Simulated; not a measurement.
**Polymorphs of TiPd3**

All numbers below come from DFT PBE, scalar-relativistic, plane waves, PAW. All cells share a 420 eV cutoff and Γ-centred k meshes spaced at most 0.3 Å⁻¹ (0.19 for metals, 2π included).

These are static lattice energies at zero pressure. The comparison covers the computed candidates alone. The k mesh leaves about 4 meV/atom of noise in metals. No run is spin-polarised.

| # | started from | space group | atoms | V (Å³/atom) | ΔE (meV/atom) | gap on mesh (eV) |
| --- | --- | --- | --- | --- | --- | --- |
| 1 | database cell | P6_3/mmc (No. 194) | 16 | 15.1 | 0 | 0.00 |
| 2 | database cell | Pm-3m (No. 221) | 4 | 15.1 | 7 | 0.00 |
| 3 | Ni3Sn (D0_19) type | P6_3/mmc (No. 194) | 8 | 15.1 | 13 | 0.00 |
| 4 | BiF3 (D0_3) type | Fm-3m (No. 225) | 4 | 15.4 | 182 | 0.00 |
| 5 | Na3As type | P6_3/mmc (No. 194) | 8 | 16.3 | 225 | 0.00 |

The lowest structure: Space group P6_3/mmc (No. 194), hexagonal, a = 5.552 Å, c = 9.063 Å. Ti on Wyckoff site a (2 atoms of the primitive cell) is coordinated by 12 Pd at 2.77–2.78 Å; around Ti on Wyckoff site c (2 atoms of the primitive cell) lie 12 Pd at 2.78 Å; Pd on Wyckoff site g (6 atoms of the primitive cell) has 4 Ti at 2.78 Å and 8 Pd at 2.78 Å; Pd on Wyckoff site h (6 atoms of the primitive cell) is coordinated by 8 Pd at 2.77–2.78 Å and 4 Ti at 2.77–2.78 Å. Its energy against the elements is -0.65 eV/atom. Formation energies are uncorrected and refer to the lowest elemental structures computed at the same level.

```xyz
16
Lattice="5.5517 0.0000 0.0000 -2.7758 4.8079 0.0000 0.0000 0.0000 9.0628" Properties=species:S:1:pos:R:3 pbc="T T T"
Ti    0.0000    0.0000    4.5314
Ti    0.0000    0.0000    0.0000
Ti    0.0000    3.2053    2.2657
Ti    2.7758    1.6026    6.7971
Pd    1.3879    2.4039    4.5314
Pd    2.7758    0.0000    4.5314
Pd   -1.3879    2.4039    4.5314
Pd    1.3879    2.4039    0.0000
Pd    2.7758    0.0000    0.0000
Pd   -1.3879    2.4039    0.0000
Pd    4.1661    0.7999    2.2657
Pd    2.7758    3.2080    2.2657
Pd    1.3855    0.7999    2.2657
Pd   -1.3903    4.0080    6.7971
Pd    0.0000    1.5999    6.7971
Pd    1.3903    4.0080    6.7971
```

The second: Space group Pm-3m (No. 221), cubic, a = 3.925 Å. Ti has 12 Pd at 2.78 Å; around Pd lie 4 Ti at 2.78 Å and 8 Pd at 2.78 Å.

Run times: 9 of the runs behind this took 4.3 s to 5.2 min of wall time each (median 47 s), on 1 to 4 threads of various Arm Neoverse and Intel Xeon processors (where recorded). Launch command of the longest: `dft run input.yaml --threads 1 --pin off --max-ram 2560MiB --backend cpu --events-out ev --progress --plain --runs-dir out`. Some hosts were shared, so the times are rough. The program was a development build.
